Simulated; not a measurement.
BAs with an As vacancy: do the settings matter for the field gradients?

Cell: a supercell of BAs (zinc blende type, F-43m) built from an entry of the Crystallography Open Database (COD), with the ions relaxed around the defect (PBE).

```
CELL_PARAMETERS angstrom
0.00000 7.16550 7.16550
7.16550 0.00000 7.16550
7.16550 7.16550 0.00000
ATOMIC_POSITIONS crystal
B 0.99114 0.99114 0.99114
B 0.99107 0.99107 0.36045
B 0.99951 0.99951 0.66734
B 0.99107 0.36045 0.99107
B 0.99896 0.33410 0.33410
B 0.99900 0.33413 0.66646
B 0.99951 0.66734 0.99951
B 0.99900 0.66646 0.33413
B 0.99950 0.66735 0.66735
B 0.36045 0.99107 0.99107
B 0.33410 0.99896 0.33410
B 0.33413 0.99900 0.66646
B 0.33410 0.33410 0.99896
B 0.33343 0.33343 0.33343
B 0.33411 0.33411 0.66648
B 0.33413 0.66646 0.99900
B 0.33411 0.66648 0.33411
B 0.33356 0.66672 0.66672
B 0.66734 0.99951 0.99951
B 0.66646 0.99900 0.33413
B 0.66735 0.99950 0.66735
B 0.66646 0.33413 0.99900
B 0.66648 0.33411 0.33411
B 0.66672 0.33356 0.66672
B 0.66735 0.66735 0.99950
B 0.66672 0.66672 0.33356
B 0.66673 0.66673 0.66673
As 0.08501 0.08501 0.41457
As 0.08502 0.08502 0.74908
As 0.08501 0.41457 0.08501
As 0.08345 0.41673 0.41673
As 0.08502 0.41459 0.74908
As 0.08502 0.74908 0.08502
As 0.08502 0.74908 0.41459
As 0.08386 0.74996 0.74996
As 0.41457 0.08501 0.08501
As 0.41673 0.08345 0.41673
As 0.41459 0.08502 0.74908
As 0.41673 0.41673 0.08345
As 0.41675 0.41675 0.41675
As 0.41704 0.41704 0.74980
As 0.41459 0.74908 0.08502
As 0.41704 0.74980 0.41704
As 0.41704 0.74982 0.74982
As 0.74908 0.08502 0.08502
As 0.74908 0.08502 0.41459
As 0.74996 0.08386 0.74996
As 0.74908 0.41459 0.08502
As 0.74980 0.41704 0.41704
As 0.74982 0.41704 0.74982
As 0.74996 0.74996 0.08386
As 0.74982 0.74982 0.41704
As 0.74996 0.74996 0.74996
```

Sites (sets of like atoms) are named by element and the number of their first atom in this list.

Reference run. The numbers come from a DFT calculation (PBE, plane waves and PAW, scalar-relativistic, collinear spin, 420 eV cutoff, Γ-centred 2×2×2 k-points, Fermi–Dirac smearing 0.01 eV, cell charge +2). Start moments as typed (μB): 0.5 0.5 0 0.5 0 0 0 0 0 0.5 0 0 0 0 0 0 0 0 0 0 0 0 0 0 0 0 0 0 0 0 0 0 0 0 0 0 0 0 0 0 0 0 0 0 0 0 0 0 0 0 0 0 0 by atom.

Task: The input is changed as follows: `scf.mixing.preconditioner`: not typed → kerker_dos; `basis.ecutwfc`: not typed → 22.0 Ry. What happens to V_zz (10²¹ V/m²) and η?

Result: 

| site | atom | V_zz reference | η reference | V_zz changed | η changed |
| --- | --- | --- | --- | --- | --- |
| B1 | 1 | 2.47 | 0.00 | 2.41 | 0.00 |
| B3 | 3 | 0.29 | 0.57 | 0.28 | 0.57 |
| B5 | 5 | 0.095 | 0.85 | 0.093 | 0.85 |
| As28 | 28 | 3.15 | 0.20 | 3.15 | 0.21 |
| As31 | 31 | -0.12 | 0.01 | -0.12 | 0.00 |
| As35 | 35 | -0.092 | 0.16 | -0.10 | 0.14 |
| As40 | 40 | -0.11 | 0.00 | -0.11 | 0.00 |
| As41 | 41 | -0.28 | 0.60 | -0.28 | 0.60 |
| As44 | 44 | -0.27 | 0.59 | -0.27 | 0.60 |
| As53 | 53 | -0.088 | 0.00 | -0.096 | 0.00 |

The largest change of V_zz is on B1, from 2.47 to 2.41. In per cent, |V_zz| changes by -2 on B, 0 on As (all sites that start above 2). Sites with |V_zz| of 0.02 or less aren't listed. New warnings: cutoff below recommended. In the changed run the cutoff of 299 eV lies below the one recommended for these PAW files, yet the gradients stay close to the reference.

On the reference run: The defect repeats with the cell of 53 atoms, so it feels its images: sites between two images don't show the values beside a lone defect, and zeros or small values of η there can come from the images' arrangement. The centre was started off its lattice site, so that it could distort. A uniform background compensates the cell's charge. The defect cell has no gap above 0.1 eV on its mesh, so the values can hang on the smearing and the k-mesh. The run lost most of its start moments on B; a state with other moments may lie lower.

Timing: of two timed runs behind this (inputs of 53 atoms), the shorter needed 56 s of wall time and the longer 4 min, on 4 threads of Arm Neoverse V1. Launch command: `dft run input.yaml --threads 4 --pin off --max-ram 10240MiB --backend cpu --events-out ev --progress --plain --runs-dir out`. The hosts were shared, and the program was a development build.
